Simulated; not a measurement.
Runs of the program on LaSe. Symmetry: Fm-3m, No. 225, cubic system. Conventional cell: a = 6.060 Å, b = 6.060 Å, c = 6.060 Å, α = 90.00°, β = 90.00°, γ = 90.00°. La (site symmetry m-3m) has 6 Se at 3.03 Å as nearest neighbours. Se (site symmetry m-3m) is surrounded by 6 La at 3.03 Å.

```tsv
task	level	cell	cutoff (eV)	smearing	pressure (GPa)	relaxed volume (Å³/atom)
relaxation of cell and atoms	revPBE+D3(BJ)	relaxed	-	fermi-dirac 0.05 eV	0.0	27.12
relaxation of cell and atoms	RPBE+D4	relaxed	-	fermi-dirac 0.05 eV	0.0	(a)
relaxation of cell and atoms	PBE	relaxed	-	fermi-dirac 0.05 eV	0.0	28.48
relaxation of cell and atoms	PBE+D3(BJ)	relaxed	-	fermi-dirac 0.05 eV	0.0	27.50
relaxation of cell and atoms	BLYP+D3(BJ)	relaxed	-	fermi-dirac 0.05 eV	0.0	27.68
single point	PBE	as given	173	gaussian 0.025 eV	(b)	-
```

Alike in all rows: potentials or basis all-electron LAPW, scalar-relativistic; no spin polarisation; k mesh 8 × 8 × 8; basis error allowed 0.001 eV/atom.

**Question.** Estimate the missing entries.

**Answer.** (a) 27.67; (b) 1.7.

Time and hardware: 6 timed runs behind this (inputs of 2 atoms) needed 4 to 15 s of wall time each (median 12 s), on 2 threads of Arm Neoverse V1. Among them: PBE single point, 4 s; revPBE+D3(BJ) cell relaxation, 15 s. This isn't a like-for-like benchmark. The hosts were shared with other jobs. The program was a development build.
